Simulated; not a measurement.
Set up this calculation, as the native input.

```
Task                : band structure
Functional          : PBEsol
Potentials or basis : all-electron LAPW, scalar-relativistic
Cutoff              : 250 eV (chosen from the basis error)
Basis error allowed : 0.002 eV/atom
k mesh              : 5 × 5 × 4
Occupations         : fermi-dirac, width 0.05 eV
Spin                : no spin polarisation
```

Crystal: TiSe.

```
Se Ti
1.0
     4.17836    0.00000    0.00000
     0.00000    4.17836    0.00000
     0.00000    0.00000    5.98442
Se Ti
2 2
Direct
  0.00000 0.50000 0.76056
  0.50000 0.00000 0.23944
  0.00000 0.00000 0.00000
  0.50000 0.50000 0.00000
```

The cell comes from a database or a generator and needn't be the stable form of this composition.

One way to write it, as run:

input.yaml

```yaml
crystal:
  lattice:
    - [4.178357, 0.0, 0.0]
    - [0.0, 4.178357, 0.0]
    - [0.0, 0.0, 5.984423]
  atoms:
    - { symbol: Se, position: [0.0, 0.5, 0.760556] }
    - { symbol: Se, position: [0.5, 0.0, 0.239444] }
    - { symbol: Ti, position: [0.0, 0.0, 0.0] }
    - { symbol: Ti, position: [0.5, 0.5, 0.0] }
kpoints:
  mp_grid: { grid: [5, 5, 4] }
  band_path:
    path:
      - [0.0, 0.0, 0.0]
      - [0.0, 0.5, 0.0]
      - [0.5, 0.5, 0.0]
      - [0.0, 0.0, 0.0]
      - [0.0, 0.0, 0.5]
      - [0.0, 0.5, 0.5]
      - [0.5, 0.5, 0.5]
      - [0.0, 0.0, 0.5]
    npoints: 12
scf:
  occupations: { method: fermi_dirac, width: 0.05 }
hamiltonian:
  xc: pbesol
  pseudopotentials: { kind: all_electron, lapw: { basis_error: 0.002 } }
output:
  forces: true
  stress: true
  eigenvalues: true
```

Potentials or basis: all-electron LAPW, scalar-relativistic.

Run with:

```console
$ dft run input.yaml --threads 2 --pin off --max-ram 8192MiB --backend cpu --events-out ev --progress --plain --runs-dir out
```

Results of the run:

The pressure is -2.9 GPa and the largest force is 0.348 eV/Å. The band gap along the path is none (metal or under the smearing width).

Caveat: the k mesh is thin for a metal, which can move the energy by tens of meV per atom; this functional lacks dispersion, which binds the layers, so the pressure and a relaxed spacing across them are unreliable.

Run time: 19 s on 2 threads of Arm Neoverse V2, on a shared host, peak memory 0.38 GiB.
